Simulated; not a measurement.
A plane-wave DFT run (scalar-relativistic PAW potentials unless the input names others): input and command.

```yaml
crystal:
  lattice:
    - [1.99905197, 0.0, 0.0]
    - [-0.99952598, 1.73122979, 0.0]
    - [0.0, 0.0, 20.73976316]
  atoms:
    - { symbol: C, position: [0.3333333333, 0.6666666667, 0.2892993499] }
    - { symbol: C, position: [0.6666666667, 0.3333333333, 0.3094582984] }
    - { symbol: C, position: [0.6666666667, 0.3333333333, 0.3695478203] }
    - { symbol: C, position: [0.3333333333, 0.6666666667, 0.3897067687] }
    - { symbol: C, position: [0.3333333333, 0.6666666667, 0.4497962906] }
    - { symbol: C, position: [0.6666666667, 0.3333333333, 0.4699552391] }
    - { symbol: C, position: [0.6666666667, 0.3333333333, 0.5300447609] }
    - { symbol: C, position: [0.3333333333, 0.6666666667, 0.5502037094] }
    - { symbol: C, position: [0.3333333333, 0.6666666667, 0.6102932313] }
    - { symbol: C, position: [0.6666666667, 0.3333333333, 0.6304521797] }
    - { symbol: C, position: [0.6666666667, 0.3333333333, 0.6905417016] }
    - { symbol: C, position: [0.3333333333, 0.6666666667, 0.7107006501] }
basis:
  ecutwfc: 420
kpoints:
  mp_grid: { grid: [12, 12, 1] }
hamiltonian:
  xc: pbesol
scf:
  occupations: { method: gaussian, width: 0.05 }
  max_iter: 50
output:
  forces: true
  eigenvalues: true
  stress: true
efield:
  axis: 3
  dipole_correction: true
  ramp_width: 0.04
```

```bash
dft run input.yaml --threads 1 --pin off --max-ram 2560MiB --backend cpu --events-out ev --progress --plain --runs-dir out
```

Abridged log:
```
Basis set: ecut = 420 eV, 1443 PW (Γ), exchange–correlation on 30×30×288 points (8 copies of the dense FFT grid, shifted against one another)
Bands: 36, of which v1, the nominal top of the filled ones, is band 24 counted from 1 (23 counted from 0)
Symmetry: 6 space group operations
k-points: 19 of 144 (time reversal used)
SCF iter   1: F=—  HF=-2904.077832 eV  |F-HF|=—  |Δ(HF+E_count)|=         —  Δρ=1.36e-1  dr2=1.01e2  ethr=1.77e-3  p=0.000 e·Å  D=1.21e-13 V/Å  ΔV_dip= 0.00 eV  dr2_dipole=1.89e-7  V_vac-E_F(+/−)=6.85/6.88 eV  ⟨swp⟩=13.7  Hψ=6052  notcnv=0  defer=53
efield: sawtooth ramp at fractional position 0.9800 (placed from the atoms, in the widest stretch of the axis that holds none; the zero of the levels goes with the place), width 0.0400; the density the first Hamiltonian is built on has a dipole p = 0.000 e·Å; the dipole correction subtracts the counter field D = 1.21e-13 V/Å, which shifts the + side's vacuum level by  0.00 eV against the − side's; the planar-averaged density in the ramp window peaks in size at 1.9e-3 e/Å³
SCF iter   2: F=—  HF=-2898.651986 eV  |F-HF|=—  |Δ(HF+E_count)|=    5.43e0  Δρ=7.05e-2  dr2=4.98e0  ethr=1.77e-3  p=0.000 e·Å  D=2.62e-5 V/Å  ΔV_dip= 0.00 eV  dr2_dipole=2.70e-5  V_vac-E_F(+/−)=3.03/3.04 eV  ⟨swp⟩=5.5  Hψ=2171  notcnv=0  defer=110
SCF iter   3: F=—  HF=-2898.213404 eV  |F-HF|=—  |Δ(HF+E_count)|=   4.39e-1  Δρ=2.39e-2  dr2=3.35e0  ethr=1.77e-3  p=0.000 e·Å  D=5.28e-5 V/Å  ΔV_dip= 0.00 eV  dr2_dipole=1.78e-3  V_vac-E_F(+/−)=3.35/3.35 eV  ⟨swp⟩=5.1  Hψ=1937  notcnv=0  defer=104
SCF iter   4: F=—  HF=-2898.007046 eV  |F-HF|=—  |Δ(HF+E_count)|=   2.06e-1  Δρ=1.17e-2  dr2=1.11e0  ethr=1.77e-3  p=0.000 e·Å  D=7.17e-5 V/Å  ΔV_dip= 0.00 eV  dr2_dipole=3.61e-4  V_vac-E_F(+/−)=3.23/3.23 eV  ⟨swp⟩=4.2  Hψ=1212  notcnv=0  defer=102
SCF iter   5: F=—  HF=-2897.894995 eV  |F-HF|=—  |Δ(HF+E_count)|=   1.12e-1  Δρ=5.23e-3  dr2=1.26e-1  ethr=1.77e-3  p=0.000 e·Å  D=4.53e-4 V/Å  ΔV_dip=-0.01 eV  dr2_dipole=3.20e-4  V_vac-E_F(+/−)=4.05/4.06 eV  ⟨swp⟩=4.9  Hψ=1126  notcnv=0  defer=94
SCF iter   6: F=—  HF=-2897.885280 eV  |F-HF|=—  |Δ(HF+E_count)|=   9.72e-3  Δρ=2.72e-3  dr2=1.33e-2  ethr=2.62e-4  p= 0.000 e·Å  D=-1.17e-4 V/Å  ΔV_dip=0.00 eV  dr2_dipole=1.62e-4  V_vac-E_F(+/−)=5.08/5.08 eV  ⟨swp⟩=5.8  Hψ=1606  notcnv=0  defer=91
SCF iter   7: F=—  HF=-2897.890876 eV  |F-HF|=—  |Δ(HF+E_count)|=   5.60e-3  Δρ=1.27e-3  dr2=1.52e-3  ethr=2.77e-5  p=0.000 e·Å  D=8.50e-5 V/Å  ΔV_dip= 0.00 eV  dr2_dipole=6.13e-5  V_vac-E_F(+/−)=5.66/5.66 eV  ⟨swp⟩=5.1  Hψ=1625  notcnv=0  defer=86
SCF iter   8: F=—  HF=-2897.891314 eV  |F-HF|=—  |Δ(HF+E_count)|=   4.38e-4  Δρ=5.07e-4  dr2=7.07e-4  ethr=3.16e-6  p= 0.000 e·Å  D=-4.09e-6 V/Å  ΔV_dip=0.00 eV  dr2_dipole=1.11e-4  V_vac-E_F(+/−)=5.83/5.83 eV  ⟨swp⟩=3.9  Hψ=1544  notcnv=0  defer=87
SCF iter   9: F=—  HF=-2897.891299 eV  |F-HF|=—  |Δ(HF+E_count)|=   1.48e-5  Δρ=2.08e-4  dr2=1.51e-4  ethr=1.47e-6  p=0.000 e·Å  D=4.36e-5 V/Å  ΔV_dip= 0.00 eV  dr2_dipole=1.30e-5  V_vac-E_F(+/−)=5.84/5.84 eV  ⟨swp⟩=2.5  Hψ=1038  notcnv=0  defer=87
SCF iter  10: F=—  HF=-2897.891290 eV  |F-HF|=—  |Δ(HF+E_count)|=   8.32e-6  Δρ=8.57e-5  dr2=1.12e-5  ethr=3.15e-7  p=0.000 e·Å  D=1.87e-5 V/Å  ΔV_dip= 0.00 eV  dr2_dipole=1.76e-7  V_vac-E_F(+/−)=5.83/5.83 eV  ⟨swp⟩=3.1  Hψ=1340  notcnv=0  defer=87
SCF iter  11: F=—  HF=-2897.891284 eV  |F-HF|=—  |Δ(HF+E_count)|=   6.57e-6  Δρ=3.38e-5  dr2=9.75e-7  ethr=2.34e-8  p=0.000 e·Å  D=1.13e-5 V/Å  ΔV_dip= 0.00 eV  dr2_dipole=9.79e-9  V_vac-E_F(+/−)=5.83/5.83 eV  ⟨swp⟩=3.1  Hψ=1267  notcnv=0  defer=87
SCF iter  12: F=-2897.891284 eV  HF=-2897.891284 eV  |F-HF|=2.44e-7  |Δ(HF+E_count)|=   6.75e-8  Δρ=9.51e-6  dr2=7.38e-8  ethr=2.08e-10  p=0.000 e·Å  D=5.55e-6 V/Å  ΔV_dip= 0.00 eV  dr2_dipole=8.70e-9  V_vac-E_F(+/−)=5.83/5.83 eV  ⟨swp⟩=22.8  Hψ=7020  notcnv=0
SCF iter  13: F=-2897.891284 eV  HF=-2897.891284 eV  |F-HF|=2.65e-8  |Δ(HF+E_count)|=   2.92e-7  Δρ=3.06e-6  dr2=2.10e-8  ethr=1.54e-10  p=0.000 e·Å  D=3.93e-6 V/Å  ΔV_dip= 0.00 eV  dr2_dipole=1.40e-8  V_vac-E_F(+/−)=5.83/5.84 eV  ⟨swp⟩=9.4  Hψ=3905  notcnv=0
SCF 1 converged in 13 iterations: F = -2897.891284 eV  dr2 = 2.10e-8
SCF converged after 13 iterations
an eigenvalue changed by more than its tolerance at an iteration that met the thresholds in force, so the SCF went on 1 time: the last check found none over its tolerance
Free energy (F): -2897.891284 eV
Harris-Foulkes:  -2897.891284 eV  (|F-HF|=2.65e-8)
Internal energy: -2897.888052 eV  (E = F + TS)
E sigma→0 (E₀):  -2897.889668 eV
Entropy (-TS):   -0.003233 eV (-0.269 meV/atom)
Fermi energy:    11.031316 eV
Dipole field:    D = -0.000262 V/Å  (p = -0.000104 e·Å, saw-weighted, corrected)
Work function:   Φ+ = 5.8375 eV   Φ− = 5.8321 eV
Levels:          The Fermi level and band energies are counted from a zero that moves with the ramp; work functions are not
--- Forces (eV/Å), atoms counted from 1 ---
  atom   1  C      0.00000000     0.00000000   -14.78393247
  atom   2  C      0.00000000     0.00000000    -6.69934281
  atom   3  C      0.00000000     0.00000000    -0.74214710
  atom   4  C      0.00000000     0.00000000     1.09244674
  atom   5  C      0.00000000     0.00000000    -1.38208017
  atom   6  C      0.00000000     0.00000000     1.40198726
  atom   7  C      0.00000000     0.00000000    -1.40196518
  atom   8  C      0.00000000     0.00000000     1.38209051
  atom   9  C      0.00000000     0.00000000    -1.09247466
  atom  10  C      0.00000000     0.00000000     0.74210126
  atom  11  C      0.00000000     0.00000000     6.69934600
  atom  12  C      0.00000000     0.00000000    14.78405574
--- Stress (GPa, compression-positive) ---
      460.426420       0.000000       0.000000
        0.000000     460.426420       0.000000
        0.000000       0.000000     406.934255
  P = ⅓ Tr σ = 442.5957 GPa (4425.957 kbar)
```

The run was meant for a cell not far from equilibrium. Find the fault.

The fault is a lattice far too small (lattice vectors times 0.800). Setting it back cures it. The run converged all the same, with an energy at zero smearing 4.7 eV/atom above the reference's, pressure 442.60 GPa (averaged over a cell that holds vacuum), largest force 14.784 eV/Å, no gap on the mesh, so convergence alone doesn't show that an input is right. A reference run of the cell with lattice vectors 2.4988 0.0000 0.0000; -1.2494 2.1640 0.0000; 0.0000 0.0000 25.9247 Å and the atoms in their places converged with pressure -1.01 GPa (averaged over a cell that holds vacuum), largest force 4.431 eV/Å, no gap on the mesh.

Time: 7.6 s on 1 thread of AMD EPYC 7R43 64-Core Processor (Zen 3), on a shared host, peak memory 0.35 GiB.